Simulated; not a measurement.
MgCu2O3: single point with PBE

The system is MgCu2O3.

```
Cu Mg O
1.0
     4.22655    0.00000    0.00000
     0.00000    4.22655    0.00000
     0.00000    0.00000    3.85437
Cu Mg O
2 1 3
Direct
  0.50373 0.00100 0.49569
  0.98716 0.50277 0.50928
  0.99257 0.00598 0.99433
  0.99541 0.99917 0.50233
  0.49735 0.01031 0.00789
  0.00137 0.49971 0.00108
```

The cell comes from a database or a generator and needn't be the stable form of this composition.

The cell isn't the ideal one: atoms moved at random, drawn with an rms of 0.05 Å.

| Property | Result |
| --- | --- |
| Program | unnamed code |
| Task | single point |
| Functional | PBE |
| Potentials or basis | built-in PAW |
| Cutoff | 420 eV (not typed: the program's choice for these potentials) |
| k mesh | 6 × 6 × 7 |
| Occupations | fermi-dirac, width 0.05 eV |
| Spin | no spin polarisation |

The pressure is 1.1 GPa, the largest force is 0.800 eV/Å and the band gap on the k mesh is none (metal or under the smearing width).

Forces on the atoms (eV/Å):
```
Cu  -0.332  0.029  0.589
Cu   0.121 -0.024 -0.532
Mg   0.260 -0.102  0.750
O    0.115  0.031 -0.503
O   -0.052 -0.110 -0.661
O   -0.112  0.176  0.356
```

Stress tensor (GPa, compression positive):
```
 1.12  0.02  0.09
 0.02  1.10 -0.05
 0.09 -0.05  1.18
```

Levels at points of the mesh, in eV from the Fermi level:
```
             k point  band 29  band 30  band 31  band 32  band 33  band 34  band 35  band 36  band 37  band 38
  (0.00, 0.00, 0.00)    -1.86    -1.61    -1.57    -1.55    -1.04    -1.00     1.53     7.47     8.85     8.88
 (0.00, -0.50, 0.00)    -1.73    -1.57    -1.56    -1.38    -1.31    -0.56     3.96     4.15     8.44    10.80
 (-0.50, 0.00, 0.00)    -1.76    -1.58    -1.50    -1.43    -1.32    -0.56     3.96     4.16     8.42    10.78
(-0.50, -0.50, 0.00)    -1.60    -1.56    -1.34    -0.51    -0.38    -0.36     3.89     6.36     6.38     8.99
```

Run time: 17 s on 2 threads of Arm Neoverse V2 (shared host), peak memory 0.49 GiB.

Caveat: the pressure holds a Pulay correction of +0.6 GPa for the finite cutoff; the run has no spin polarisation; semilocal functionals often make such compounds metallic where correlation or magnetic order opens a gap, which also shifts bond lengths.
